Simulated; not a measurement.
**Ru: estimating a missing relative**

All numbers below come from DFT r2SCAN, scalar-relativistic, plane waves, PAW. Settings: 500 eV cutoff, 18×18×10 k-mesh, Gaussian smearing of 0.10 eV, no spin polarisation.

The relaxed crystal:

```xyz
2
Lattice="2.7025 0.0000 0.0000 -1.3512 2.3404 0.0000 0.0000 0.0000 4.2658" Properties=species:S:1:pos:R:3 pbc="T T T"
Ru    0.0000    1.5603    1.0665
Ru    1.3512    0.7801    3.1994
```

The Ru site (2 of 2 atoms in the primitive cell) was filled with other elements, and cell and atoms were relaxed; all kept the space group, which the relaxation cannot lower (axis ratios that it leaves free still change). L is the cube root of the primitive cell's volume, r the tabulated covalent radius (Cordero; sp³ for C, low spin for Mn, Fe and Co). The settings named are the parent's; mesh and smearing follow each cell, and collinear spin was used with Fe only.

With moments and this functional the run may sit in a state above the lowest one. Spin-orbit coupling is left out, which matters for the bands and energies of heavy elements.

| element | r (Å) | V (Å³/atom) | L (Å) | gap (eV) | ΔH_f (eV/atom) |
| --- | --- | --- | --- | --- | --- |
| Fe | 1.32 | 12.26 | 2.905 | metal | 0.168 |
| Os | 1.44 | 14.01 | 3.038 | metal | 0.003 |
| Ru | 1.46 | 13.49 | 2.999 | metal | 0.003 |
| Mo | 1.54 | 15.98 | 3.173 | metal | 0.499 |
| Ti | 1.60 | 17.30 | 3.259 | metal | 0.000 |
| Zr | 1.75 | 23.51 | 3.609 | metal | -0.001 |

Energies of formation count from the elements' standard states in the same functional (gases as molecules, bromine and mercury as crystals, carbon as graphite, phosphorus as black phosphorus), at zero temperature and without zero-point motion.

Problem. Estimate the volume per atom with Hf (r = 1.75 Å) from a straight line of L against r. How good is the estimate?

Solution. Least squares gives L = 0.645 + 1.659 r (Å), with an rms miss of 0.051 Å, so L = 3.548 Å and V = L³/2 = 22.33 Å³/atom. The calculation gives 22.35 Å³/atom: the estimate is off by -0.1 % (0.001 Å in L), no more than the line's rms miss. One radius scale serves well here. Hf shares its group with Ti, Zr, so it has as many valence electrons, though the shells beneath differ.

Problem. And its gap and formation energy?

Solution. Hf is a metal, with ΔH_f = -0.001 eV/atom, the lowest of this series. That is zero within the method's error.

Run times: 14 of the runs behind this needed 8.1 s to 4 min of wall time each (median 48 s), on 1 to 4 threads of various Arm Neoverse and Intel Xeon processors (where recorded). Launch command of the longest: `dft run input.yaml --threads 1 --pin off --max-ram 2560MiB --backend cpu --events-out ev --progress --plain --runs-dir out`. Some hosts were shared with other jobs. The program was a development build.
